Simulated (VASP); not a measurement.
# SiRu (Pm-3m) in VASP: further runs

Aim: see how the results for SiRu move with the level of theory and the settings. Levels: BLYP+D3(BJ)+U, PBE. Tasks: single point.

Everything below comes from runs of VASP 6.6.1. Logs are shortened: lines on timing, memory, paths and dates and some standing lists are left out, and cuts for length are marked.

### 1 Starting point

It takes space group Pm-3m (No. 221, cubic). Conventional cell: a = 2.916 Å, b = 2.916 Å, c = 2.916 Å, α = 90.00°, β = 90.00°, γ = 90.00°. Ru (site symmetry m-3m) is surrounded by 8 Si at 2.53 Å. Si (site symmetry m-3m) has 8 Ru at 2.53 Å as nearest neighbours.

The cell comes from a database or a generator and needn't be the stable form of this composition.

### 2 Single point, BLYP+D3(BJ)+U

The input, INCAR:

```
SYSTEM = SiRu
  AGGAC = 1.0
  AGGAX = 1.0
  ALDAC = 0.0
  ALDAX = 1.0
  ALGO = Normal
  EDIFF = 1E-6
  ENCUT = 520
  GGA = B5
  ISIF = 2
  ISMEAR = 0
  IVDW = 12
  LASPH = .True.
  LCHARG = .True.
  LDAU = .True.
  LDAUJ = 0 0
  LDAUL = 2 -1
  LDAUPRINT = 1
  LDAUTYPE = 2
  LDAUU = 8 0
  LELF = .True.
  LMAXMIX = 4
  LREAL = .False.
  LVHAR = .True.
  LWAVE = .False.
  NBANDS = 16
  NELM = 150
  PREC = Accurate
  SIGMA = 0.05
  VDW_A1 = 0.4298
  VDW_A2 = 4.2359
  VDW_S6 = 1.0
  VDW_S8 = 2.6996
```

The input, KPOINTS:

```
k-points
0
Gamma
  9 9 9
  0 0 0
```

The input, POSCAR:

```
SiRu
1.0
    2.9161240700      0.0000000000      0.0000000000
    0.0000000000      2.9161240700      0.0000000000
    0.0000000000      0.0000000000      2.9161240700
Ru Si
1 1
Direct
    0.0000000000      0.0000000000      0.0000000000
    0.5000000000      0.5000000000      0.5000000000
```

Potentials or basis: VASP PAW PBE potentials, release 64 (Ru_pv, Si).

Command:

```
> cat potpaw_PBE.64/Ru_pv/POTCAR potpaw_PBE.64/Si/POTCAR > POTCAR
> mpirun -np 1 vasp_std > vasp.out
```

OUTCAR:

```text
SYSTEM = SiRu
   EDIFF = 1E-6
   ENCUT = 520
   GGA = B5
   ISIF = 2
   ISMEAR = 0
   IVDW = 12
   LASPH = .True.
   LREAL = .False.
   NELM = 150
   PREC = Accurate
 IVDW          = 12

 ion  position               nearest neighbor table
   1  0.000  0.000  0.000-   2 2.53   2 2.53   2 2.53   2 2.53   2 2.53   2 2.53   2 2.53   2 2.53

   2  0.500  0.500  0.500-   1 2.53   1 2.53   1 2.53   1 2.53   1 2.53   1 2.53   1 2.53   1 2.53

  LATTYP: Found a simple cubic cell.
 ALAT       =     2.9161240700

  Lattice vectors:

 A1 = (   2.9161240700,   0.0000000000,   0.0000000000)
 A2 = (   0.0000000000,   2.9161240700,   0.0000000000)
 A3 = (   0.0000000000,   0.0000000000,   2.9161240700)

Analysis of symmetry for initial positions (statically):
=====================================================================
 Subroutine PRICEL returns:
 Original cell was already a primitive cell.

 Routine SETGRP: Setting up the symmetry group for a
 simple cubic supercell.

 Subroutine GETGRP returns: Found 48 space group operations
 (whereof 48 operations were pure point group operations)
 out of a pool of 48 trial point group operations.

The static configuration has the point symmetry O_h .

Analysis of symmetry for dynamics (positions and initial velocities):
=====================================================================
 Subroutine PRICEL returns:
 Original cell was already a primitive cell.

 Routine SETGRP: Setting up the symmetry group for a
 simple cubic supercell.

 Subroutine GETGRP returns: Found 48 space group operations
 (whereof 48 operations were pure point group operations)
 out of a pool of 48 trial point group operations.

The dynamic configuration has the point symmetry O_h .

 Subroutine INISYM returns: Found 48 space group operations
 (whereof 48 operations are pure point group operations),
 and found     1 'primitive' translations

----------------------------------------------------------------------------------------

                                     Primitive cell

  volume of cell :      24.7981

[... 142 lines left out ...]

spin component  2

  0.7549 -0.0000  0.0000  0.0000 -0.0000
 -0.0000  0.7549  0.0000 -0.0000  0.0000
  0.0000  0.0000  0.5019  0.0000  0.0000
  0.0000 -0.0000  0.0000  0.7549 -0.0000
 -0.0000  0.0000  0.0000 -0.0000  0.5019

 occupancies and eigenvectors

  o =  0.5019  v =  0.0000  0.0000 -0.9999 -0.0000  0.0107  0.0000  0.0000  0.0000  0.0000  0.0000      0.0000  0.0000  0.0000  0.0000  0.0000  0.0000  0.0000  0.0000  0.0000  0.0000
  o =  0.5019  v =  0.0000  0.0000  0.0000  0.0000  0.0000  0.0000  0.0000 -0.9999 -0.0000  0.0107      0.0000  0.0000  0.0000  0.0000  0.0000  0.0000  0.0000  0.0000  0.0000  0.0000
  o =  0.5019  v =  0.0000 -0.0000  0.0107 -0.0000  0.9999  0.0000  0.0000  0.0000  0.0000  0.0000      0.0000  0.0000  0.0000  0.0000  0.0000  0.0000  0.0000  0.0000  0.0000  0.0000
  o =  0.5019  v =  0.0000  0.0000  0.0000  0.0000  0.0000  0.0000 -0.0000  0.0107 -0.0000  0.9999      0.0000  0.0000  0.0000  0.0000  0.0000  0.0000  0.0000  0.0000  0.0000  0.0000
  o =  0.7549  v =  0.0000  0.0000  0.0000  0.0000  0.0000  0.0000 -0.1740  0.0000 -0.9847 -0.0000      0.0000  0.0000  0.0000  0.0000  0.0000  0.0000  0.0000  0.0000  0.0000  0.0000
  o =  0.7549  v =  0.0000 -0.1740  0.0000 -0.9847 -0.0000  0.0000  0.0000  0.0000  0.0000  0.0000      0.0000  0.0000  0.0000  0.0000  0.0000  0.0000  0.0000  0.0000  0.0000  0.0000
  o =  0.7549  v =  0.0000  0.0000  0.0000  0.0000  0.0000  0.0000 -0.9847 -0.0000  0.1740 -0.0000      0.0000  0.0000  0.0000  0.0000  0.0000  0.0000  0.0000  0.0000  0.0000  0.0000
  o =  0.7549  v =  0.0000 -0.9847 -0.0000  0.1740 -0.0000  0.0000  0.0000  0.0000  0.0000  0.0000      0.0000  0.0000  0.0000  0.0000  0.0000  0.0000  0.0000  0.0000  0.0000  0.0000
  o =  0.7549  v =  1.0000  0.0000  0.0000  0.0000  0.0000  0.0000  0.0000  0.0000  0.0000  0.0000      0.0000  0.0000  0.0000  0.0000  0.0000  0.0000  0.0000  0.0000  0.0000  0.0000
  o =  0.7549  v =  0.0000  0.0000  0.0000  0.0000  0.0000  1.0000  0.0000  0.0000  0.0000  0.0000      0.0000  0.0000  0.0000  0.0000  0.0000  0.0000  0.0000  0.0000  0.0000  0.0000

 number of electron      18.0000001 magnetization

 Free energy of the ion-electron system (eV)
  ---------------------------------------------------
  ext. energy  EPLUGINS =         0.00000000
  ---------------------------------------------------
  free energy    TOTEN  =        -4.38026305 eV

  energy without entropy =       -4.37924712  energy(sigma->0) =       -4.37975508

 E-fermi :  13.9376     XC(G=0): -12.5696

 val. band max:       13.9254918972   @ k =   0.4444   0.4444   0.2222
 cond. band min:      13.9828624185   @ k =   0.3333   0.3333   0.3333
 fundamental gap:      0.0573705214
 Fermi energy:        13.9375744747

 k-point     1 :       0.0000    0.0000    0.0000
  band No.  band energies     occupation
      1     -28.2040      2.00000
      2     -28.2040      2.00000
      3     -28.2040      2.00000
      4       0.7705      2.00000
      5       9.1735      2.00000
      6       9.1736      2.00000
[... 433 lines left out ...]
      3     -28.1910      2.00000
      4       4.0358      2.00000
      5       7.7560      2.00000
      6       8.4548      2.00000
[... 8 lines left out ...]
     15      25.4468      0.00000
     16      25.7515      0.00000

 [... further k-points ...]

------------------------ aborting loop because EDIFF is reached ----------------------------------------

 Edisp (eV)   -2.67229

 E8    (eV) :    -1.9608

  FORCE on cell =-STRESS in cart. coord.  units (eV):
  Direction    XX          YY          ZZ          XY          YZ          ZX
  --------------------------------------------------------------------------------------
  -------------------------------------------------------------------------------------
  Total      -1.21670    -1.21670    -1.21670    -0.00000    -0.00000     0.00000
  in kB     -78.60991   -78.60991   -78.60991    -0.00000    -0.00000     0.00000
  external pressure =      -78.61 kB  Pullay stress =        0.00 kB

 VOLUME and BASIS-vectors are now :
 -----------------------------------------------------------------------------
  energy-cutoff  :      520.00
  volume of cell :       24.80
      direct lattice vectors                 reciprocal lattice vectors
     2.916124070  0.000000000  0.000000000     0.342920938  0.000000000  0.000000000
     0.000000000  2.916124070  0.000000000     0.000000000  0.342920938  0.000000000
     0.000000000  0.000000000  2.916124070     0.000000000  0.000000000  0.342920938

 POSITION                                       TOTAL-FORCE (eV/Angst)
 -----------------------------------------------------------------------------------
      0.00000      0.00000      0.00000         0.000000      0.000000      0.000000
      1.45806      1.45806      1.45806         0.000000      0.000000      0.000000
 -----------------------------------------------------------------------------------
    total drift:                                0.000000      0.000000      0.000000

  FREE ENERGIE OF THE ION-ELECTRON SYSTEM (eV)
  ---------------------------------------------------
  free  energy   TOTEN  =        -7.0525525443 eV

  energy  without entropy=       -7.0515366138  energy(sigma->0) =       -7.05204458
```

stdout:

```text
POSCAR found type information on POSCAR RuSi
 POSCAR found :  2 types and       2 ions
 scaLAPACK will be used
 -----------------------------------------------------------------------------
|                                                                             |
|                                                                             |
|     You enforced a specific xc type in the INCAR file but a different       |
|     I HOPE YOU KNOW WHAT YOU ARE DOING!                                     |
|                                                                             |
 -----------------------------------------------------------------------------

 LDA part: xc-table for (Slater(with rela. corr.)+VWN5), standard interpolation
 POSCAR, INCAR and KPOINTS ok, starting setup
 FFT: planning ... GRIDC
 FFT: planning ... GRID_SOFT
 FFT: planning ... GRID
 WAVECAR not read
 entering main loop
```

Run time: 13 s. Hardware: 1 thread of Intel Xeon Platinum 8488C (Sapphire Rapids), shared host; peak memory 0.14 GiB.

What came out:

```
Free energy                : -7.0526 eV
Pressure                   : -7.9 GPa
Band gap on the k mesh     : none (metal or under the smearing width)
Dispersion energy per atom : -1.336 eV
```

Eigenvalues of the final occupation matrices:
```
    site  spin  trace               eigenvalues
site 1 d     1   3.27  0.50 0.50 0.75 0.75 0.75
site 1 d     2   3.27  0.50 0.50 0.75 0.75 0.75
```

Caveat: the PAW data sets were made with another functional, which shifts forces and pressure a little; U without spin polarisation on a metal has little footing; pairwise dispersion overbinds metals, which lowers pressure and volume; the U is typed as a test and isn't derived for this compound.

(Part 1 of 2 ends here.)
